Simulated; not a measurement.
## MnRh: the effect of functional

The system is MnRh.

```xyz
2
Lattice="3.0440 0.0000 0.0000 0.0000 3.0440 0.0000 0.0000 0.0000 3.0440" Properties=species:S:1:pos:R:3 pbc="T T T"
Rh    1.5220    1.5220    1.5220
Mn    0.0000    0.0000    0.0000
```

Alike in all runs:

| Property | Result |
| --- | --- |
| Program | unnamed code |
| Task | band structure |
| Potentials or basis | all-electron LAPW, scalar-relativistic |
| Cutoff | 277 eV (chosen from the basis error) |
| Basis error allowed | 0.001 eV/atom |
| k mesh | 9 × 9 × 9 |
| Occupations | fermi-dirac, width 0.05 eV |
| Spin | collinear spin, ferromagnetic start |
| Starting moments | [0.6, 4.0] μB |

```tsv
functional	pressure (GPa)	moment (μB)
PBEsol	?	?
LDA	-16.5	4.06
r2SCAN	-3.7	4.14
```

**Question.** What does the run with functional PBEsol give?

**Answer.** Pressure -10.2 GPa; moment 4.08 μB.

Time and hardware: 3 timed runs behind this (inputs of 2 atoms) needed 5.6 to 20 s of wall time each, on 2 threads of AMD EPYC 9R45 (Zen 5) or Intel Xeon 6975P-C (Granite Rapids). The hosts were shared, so the times are rough. The program was a development build.
